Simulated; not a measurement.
**Property card for AlCu$_{3}$**

All numbers below come from DFT PBE, scalar-relativistic, plane waves, PAW.

Cutoff 420 eV; k points 12×12×12 on the computed 4-atom cell (Γ-centred); Gaussian smearing, width 0.10 eV; no spin polarisation.

The structure is relaxed at this level of theory with its symmetry kept. Whether it is the stable form of this composition wasn't checked.

```
CELL_PARAMETERS angstrom
0.00000 2.92719 2.92719
2.92719 0.00000 2.92719
2.92719 2.92719 0.00000
ATOMIC_POSITIONS crystal
Al 0.00000 0.00000 0.00000
Cu 0.50000 0.50000 0.50000
Cu 0.25000 0.25000 0.25000
Cu 0.75000 0.75000 0.75000
```

Question: Formation energy from the elements' standard states (uncorrected)?

Answer: -0.168 eV/atom.

Question: Density of states at the Fermi level?

Answer: 1.10 states/eV per cell.

Question: Löwdin character within 0.5 eV of the Fermi level?

Answer: Al 3p 39 %, Cu 3d 26 %, Cu 4s 13 %, Al 3s 7 %, unprojected 15 %.

Question: Bulk modulus?

Answer: 133 GPa.

Question: Its pressure derivative?

Answer: 4.7.

Question: Bader charges (e)?

Answer: Al (1 in the cell) 1.45, Cu (1 in the cell) -0.15, Cu (2 in the cell) -0.65.

Timing: 11 of the runs behind this took 1.9 to 68 s of wall time each (median 6.4 s), on one thread of Intel Xeon 6975P-C (Granite Rapids) or Intel Xeon Platinum 8259CL (Skylake/Cascade Lake), where recorded. Some hosts were shared, so the times are rough. The program was a development build.
